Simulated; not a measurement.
## E(M) for LuNiC₂ (Amm2)

Geometry: a structure from the Materials Project; nothing is relaxed.

The runs share PBEsol, 8×8×8 k mesh, Fermi–Dirac smearing of 0.05 eV. PAW means the program on its default frozen-core files; LAPW is all-electron LAPW. Site moments are integrated in spheres about the atoms, whose radii differ between the methods.

The reference run was typed so:

```yaml
crystal:
  lattice:
    - [3.44770319, 0.0, 0.0]
    - [0.0, 2.22836484, 2.95699915]
    - [0.0, -2.22836484, 2.95699915]
  atoms:
    - { symbol: Lu, position: [0.0, 0.99823287, 0.99823287] }
    - { symbol: Ni, position: [0.5, 0.38890523, 0.38890523], spin: 1.5 }
    - { symbol: C, position: [0.5, 0.85307206, 0.54479085] }
    - { symbol: C, position: [0.5, 0.54479085, 0.85307206] }
magnetization:
  spin_polarized: true
kpoints:
  mp_grid: { grid: [8, 8, 8] }
scf:
  occupations: { method: fermi_dirac, width: 0.05 }
  lower_state_search: "off"
hamiltonian:
  xc: pbesol
  pseudopotentials: { kind: paw }
output:
  forces: true
  stress: true
  eigenvalues: true
  populations: true
  dos: { projected: true, de: 0.1, e_range: [-8, 5] }
  write_density: true
  write_potential: true
  elf: true
  volumetric_format: npy
```

Command: `dft run input.yaml --threads 2 --pin off --max-ram 6144MiB --backend cpu --events-out ev --progress --plain --runs-dir out`

The input for «total moment held at 0.4 μB» by PAW differs from it in these lines, output keys apart:

```diff
-    - { symbol: Ni, position: [0.5, 0.38890523, 0.38890523], spin: 1.5 }
+    - { symbol: Ni, position: [0.5, 0.38890523, 0.38890523], spin: 0.4 }
+  initial_magnetization: 0.4
+  spin_locking: { lock_magnetization: hard }
```

The input for «total moment held at 1.6 μB» by LAPW differs from it in these lines, output keys apart:

```diff
-    - { symbol: Ni, position: [0.5, 0.38890523, 0.38890523], spin: 1.5 }
+    - { symbol: Ni, position: [0.5, 0.38890523, 0.38890523], spin: 1.6 }
+  initial_magnetization: 1.6
+  spin_locking: { lock_magnetization: hard }
-  pseudopotentials: { kind: paw }
+  pseudopotentials: { kind: all_electron, lapw: { basis_error: 0.001 } }
```

The total moment M of the cell is held by giving each spin its own Fermi level. Half their difference over μB is the field that would hold M, so μB·B = dF/dM. Energies count from each method's free run. The held moment starts spread evenly over Ni2.

The free PAW run: The moments died out: the run ends unmagnetised.

| M (μB/cell) | ΔF PAW (meV/cell) | ΔF LAPW (meV/cell) | B, PAW (T) | largest site moment, PAW (μB) | pressure, PAW (GPa) |
| --- | --- | --- | --- | --- | --- |
| 0.00 | 0.0 | – | – | 0.00 | -2.3 |
| 0.20 | +16.2 | – | +2749 | 0.07 | -2.3 |
| 0.40 | +60.0 | +60.6 | +4862 | 0.15 | -2.2 |
| 0.60 | +134.0 | +135.0 | +8036 | 0.22 | -1.9 |
| 0.90 | +311.6 | – | +12548 | 0.33 | ? |
| 1.20 | +571.0 | – | +17021 | 0.46 | -0.5 |
| 1.60 | +1021.9 | +1022.8 | ? | 0.63 | 1.1 |

Fill in "pressure, PAW (GPa)" for the row "0.90".

-1.3.

Fill in "B, PAW (T)" for the row "1.60".

+21322.

The unpolarised density of states at the Fermi level, averaged over the smearing, is 1.03 states/eV per cell. What Stoner enhancement follows from the smallest held moment?

S = M/(μB·B·N) = 0.20/(0.1591 eV × 1.03/eV) ≈ 1.2, so I·N/2 ≈ 0.18; the Stoner criterion for ferromagnetism asks for 1. On this mesh S is a rough figure.

Fit ΔF = E₀ + a₂M² + a₄M⁴ to the PAW points up to M = 1.60 μB, leaving out M = 0.20. What does the fit give, and how well does it predict the point left out?

E₀ = -2.8 meV, a₂ = +388.37 meV/μB², a₄ = +4.812 meV/μB⁴, with a worst miss of 4.6 meV. At M = 0.20 it gives +12.7 meV against the computed +16.2. Since a₂ > 0 the fit has its minimum at M = 0.

Check μB·B = dF/dM between M = 0.20 and 0.40 μB with the PAW numbers.

ΔF/ΔM = +43.8 meV / 0.20 = +219.1 meV per μB, which is +3785 T with μB = 0.05788 meV/T. The mean of the two holding fields is +3805 T. The slope equals the mean of B over the step, so the two agree where B(M) is nearly straight between its ends, and here they lie within a tenth of each other.

Separate runs put a uniform field on the spins (g = 2):

| field (T) | M PAW (μB/cell) | M LAPW (μB/cell) |
| --- | --- | --- |
| 500 | 0.037 | 0.037 |
| 1000 | 0.073 | – |

The PAW files were made with PBE; the program remakes their cores once for the run's functional and then keeps them frozen. The runs typed with the search for lower states off end where their start leads. Spin–orbit coupling is left out although heavy atoms are present. None of this fixes the real material's magnetic order: only patterns that fit the cell were computed, without spin fluctuations and on one mesh and smearing, with a functional that can overstate moments.

Cost: 16 timed runs behind this (inputs of 4 atoms) needed 9.1 s to 6.8 min of wall time each (median 28 s), on 2 threads of Arm Neoverse V2. The hosts were shared, so the times are rough. The program was a development build.
